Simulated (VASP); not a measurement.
**Ti2O: single point with PBE**

Crystal: Ti2O.

```
Ti O
1.0
     2.91940    0.00000    0.00000
    -1.45970    2.52827    0.00000
     0.00000    0.00000    4.71300
Ti O
2 1
Direct
  0.66667 0.33333 0.27874
  0.33333 0.66667 0.72126
  0.00000 0.00000 0.00000
```

```
Program                : VASP 6.6.1
Task                   : single point
Functional             : PBE
Potentials or basis    : VASP PAW PBE potentials, release 64 (Ti_sv, O)
Cutoff                 : 520 eV
k mesh                 : 8 × 8 × 4
Occupations            : fermi-dirac, width 0.1 eV
Spin                   : collinear spin, typed start
Starting moments       : [1.0, 1.0, 0.0] μB
Dipole correction      : no
Further INCAR settings : ALGO = Fast; EDIFF = 1e-06; NBANDS = 26
```

| Quantity | Value |
| --- | --- |
| Pressure | 12.2 GPa |
| Largest force | 1.080 eV/Å |
| Band gap on the k mesh | none (metal or under the smearing width) |
| Net moment | 0.00 μB per cell |
| Valence electrons inside the program's atomic spheres | Ti 10.36; O 5.06 |

Forces in eV/Å, atoms in the order of the input:
```
Ti   0.000  0.000 -1.080
Ti   0.000  0.000  1.080
O    0.000  0.000  0.000
```

Stress tensor (GPa, compression positive):
```
10.24  0.00  0.00
 0.00 10.24  0.00
 0.00  0.00 16.05
```

Levels at points of the mesh, in eV from the Fermi level:
Spin up:
| k point | band 13 | band 14 | band 15 | band 16 | band 17 | band 18 |
| --- | --- | --- | --- | --- | --- | --- |
| (0.00, 0.00, 0.00) | -3.78 | -0.48 | 0.33 | 0.41 | 0.41 | 0.90 |
| (0.50, 0.00, 0.00) | -2.86 | -1.44 | -0.52 | 1.20 | 1.64 | 2.93 |
| (0.00, 0.00, 0.50) | -2.06 | -1.65 | 0.06 | 0.06 | 1.37 | 1.93 |
| (0.50, 0.00, 0.50) | -1.65 | -1.46 | -0.68 | -0.46 | 0.77 | 2.91 |
Spin down:
```
           k point  band 12  band 13  band 14  band 15  band 16  band 17  band 18  band 19
(0.00, 0.00, 0.00)    -5.79    -3.78    -0.48     0.33     0.41     0.41     0.90     0.90
(0.50, 0.00, 0.00)    -6.32    -2.86    -1.44    -0.52     1.20     1.64     2.93     3.02
(0.00, 0.00, 0.50)    -5.88    -2.06    -1.65     0.06     0.06     1.37     1.93     1.93
(0.50, 0.00, 0.50)    -6.22    -1.65    -1.46    -0.68    -0.46     0.77     2.91     3.02
```

Wall time 82 s on 1 thread of Intel(R) Xeon(R) Platinum 8488C (Sapphire Rapids) (shared host), peak memory 0.19 GiB.

Caveat: semilocal functionals often make such compounds metallic where correlation or magnetic order opens a gap, which also shifts bond lengths; forces of over 1 eV/Å show positions far from the minimum, so gaps and moduli don't describe the material at rest.
